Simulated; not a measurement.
What does the program print for the nuclei with this input?

The cell is a computed structure from the Materials Project (it need not be an observed phase).

```yaml
crystal:
  lattice:
    - [6.3072593819, 0.0, 0.0]
    - [0.0, 6.36910267, 0.0]
    - [-6.289046169, 0.0, 8.9518851405]
  atoms:
    - { symbol: K, position: [0.5, 0.0, 0.5] }
    - { symbol: K, position: [0.5, 0.5, 0.0] }
    - { symbol: Rb, position: [0.75667091, 0.53361533, 0.74987802] }
    - { symbol: Rb, position: [0.24332909, 0.03361533, 0.75012198] }
    - { symbol: Rb, position: [0.24332909, 0.46638467, 0.25012198] }
    - { symbol: Rb, position: [0.75667091, 0.96638467, 0.24987802] }
    - { symbol: Sc, position: [0.0, 0.0, 0.0] }
    - { symbol: Sc, position: [0.0, 0.5, 0.5] }
    - { symbol: F, position: [0.1406294, 0.24336739, 0.46013718] }
    - { symbol: F, position: [0.8593706, 0.74336739, 0.03986282] }
    - { symbol: F, position: [0.8593706, 0.75663261, 0.53986282] }
    - { symbol: F, position: [0.1406294, 0.25663261, 0.96013718] }
    - { symbol: F, position: [0.77586115, 0.31538862, 0.53248842] }
    - { symbol: F, position: [0.22413885, 0.81538862, 0.96751158] }
    - { symbol: F, position: [0.22413885, 0.68461138, 0.46751158] }
    - { symbol: F, position: [0.77586115, 0.18461138, 0.03248842] }
    - { symbol: F, position: [0.28802091, 0.02273853, 0.21978191] }
    - { symbol: F, position: [0.71197909, 0.52273853, 0.28021809] }
    - { symbol: F, position: [0.71197909, 0.97726147, 0.78021809] }
    - { symbol: F, position: [0.28802091, 0.47726147, 0.71978191] }
kpoints:
  mp_grid: { grid: [5, 4, 3] }
scf:
  occupations: { method: fermi_dirac, width: 0.02 }
hamiltonian:
  xc: pbe
  pseudopotentials: { kind: paw }
output:
  forces: true
  stress: true
  populations: true
  efg:
    quadrupole_moments_barn: { K: 0.0603, Rb: 0.1335, Sc: -0.22 }
    contact_densities: true
```

```sh
dft run input.yaml --threads 1 --pin off --max-ram 2560MiB --backend cpu --events-out ev --progress --plain --runs-dir out
```

Of the output, the block on the nuclei alone is shown; the set-up, the SCF iterations, energies, forces and stress are cut. One atom of each set with nearly equal values is shown.

```
--- PAW observables at the nuclei: V_zz in 10²¹ V/m², potentials from the cell's mean, atoms counted from 1 ---
  atom   1  K  V_zz =    +0.337858   η = 0.6108   by run symmetry: allowed   C_q = +0.4926 MHz
            electrostatic potential = -2065.565948 V   contact ρ = 34766.885796 e/Å³
  atom   3  Rb V_zz =    -2.193730   η = 0.6142   by run symmetry: allowed   C_q = -7.0814 MHz
            electrostatic potential = -5304.789631 V   contact ρ = 361968.754184 e/Å³
  atom   7  Sc V_zz =    +0.197533   η = 0.4454   by run symmetry: allowed   C_q = -1.0508 MHz
            electrostatic potential = -2365.346012 V   contact ρ = 48558.975966 e/Å³
  atom   9  F  V_zz =    +1.997390   η = 0.3058   by run symmetry: allowed
            electrostatic potential = -736.752476 V   contact ρ = 3126.989717 e/Å³
  atom  13  F  V_zz =    +1.903908   η = 0.2914   by run symmetry: allowed
            electrostatic potential = -736.738569 V   contact ρ = 3126.994624 e/Å³
  atom  17  F  V_zz =    +1.975746   η = 0.0957   by run symmetry: allowed
            electrostatic potential = -736.736446 V   contact ρ = 3126.985360 e/Å³
```

The run took 81 s of wall time (81 s of CPU time) and 0.98 GiB at its peak, on 1 thread of Arm Neoverse V1 (aarch64; 8 cores open to the job, memory cap 2.5 GiB, no GPU), a shared host with a load of 0.6 a core.

Without spin–orbit coupling (the program notes it for Rb) the gradients can shift by some per cent, and by up to a factor of two, as the program warns.
